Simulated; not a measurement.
## MgO₂ (R-3m), symmetry broken, then relaxed

Computed with DFT PBEsol, scalar-relativistic, plane waves, PAW. Settings: plane waves to 420 eV, k-mesh 6×6×6 (Γ-centred), Gaussian smearing 0.05 eV. No spin polarisation. Energies are free energies at this smearing, counted from the undisturbed cell; pressure is positive in compression.

The starting cell (relaxed at this level; it needn't be the usual structure):

```
Mg O
1.0
    -3.16765   -1.82884    3.45737
     3.16765   -1.82884    3.45737
     0.00000    3.65768    3.45737
Mg O
4 8
Direct
  0.00000 0.00000 0.00000
  0.50000 0.50000 0.00000
  0.50000 0.00000 0.50000
  0.00000 0.50000 0.50000
  0.42914 0.42914 0.42914
  0.92914 0.92914 0.42914
  0.92914 0.42914 0.92914
  0.42914 0.92914 0.92914
  0.57086 0.57086 0.57086
  0.07086 0.07086 0.57086
  0.07086 0.57086 0.07086
  0.57086 0.07086 0.07086
```

The atoms are displaced (Å, in the unstrained cell):

```tsv
atom	ux	uy	uz
Mg1	0.012	0.006	-0.200
Mg2	0.012	0.006	-0.200
Mg3	0.012	0.006	-0.200
Mg4	0.012	0.006	-0.200
O5	-0.006	-0.003	0.100
O6	-0.006	-0.003	0.100
O7	-0.006	-0.003	0.100
O8	-0.006	-0.003	0.100
O9	-0.006	-0.003	0.100
O10	-0.006	-0.003	0.100
O11	-0.006	-0.003	0.100
O12	-0.006	-0.003	0.100
```

Cell and atoms are then relaxed.

Q: Does the relaxation return to the undisturbed structure?

A: Yes (up to a choice of domain or origin): same space group and volume, and an energy 0.0 meV/atom from it. The disturbance itself cost 100.8 meV/atom. The final space group reads R-3m (tolerance 0.05 Å) and the volume changes by -0.02 %.

Final structure:

```xyz
12
Lattice="-3.1673 -1.8287 3.4574 3.1673 -1.8287 3.4574 0.0000 3.6573 3.4574" Properties=species:S:1:pos:R:3 pbc="T T T"
Mg   -3.1673   -1.8287    3.4574
Mg    0.0000   -1.8287    3.4574
Mg   -1.5837    0.9143    3.4574
Mg   -1.5837   -0.9143    6.9148
O     0.0000    0.0000    4.4512
O     0.0000   -1.8287    7.9086
O    -1.5837    0.9143    7.9086
O     1.5837    0.9143    7.9086
O    -0.0001    0.0000    5.9210
O    -0.0001    1.8286    2.4636
O     1.5836   -0.9144    2.4636
O    -1.5837   -0.9144    2.4636
```

The relaxation, step by step (energy from the first step; small jumps at an unchanged geometry come where the plane waves are selected anew for the new cell):

| step | ΔE (meV/atom) | largest force component (eV/Å) | pressure (GPa) |
| --- | --- | --- | --- |
| 1 | 0.0 | 1.863 | 3.92 |
| 2 | -39.5 | 1.470 | 2.51 |
| 3 | -75.1 | 1.088 | -5.47 |
| 4 | -100.5 | 0.155 | -0.36 |
| 5 | -100.9 | 0.004 | 0.06 |
| 6 | -100.8 | 0.004 | 0.03 |
| 7 | -100.8 | 0.000 | 0.00 |
| 8 | -100.8 | 0.000 | 0.01 |

Cost: 3 runs of about 10 core-minutes in all, on Intel Xeon Platinum 8259CL (Skylake/Cascade Lake) (shared hosts).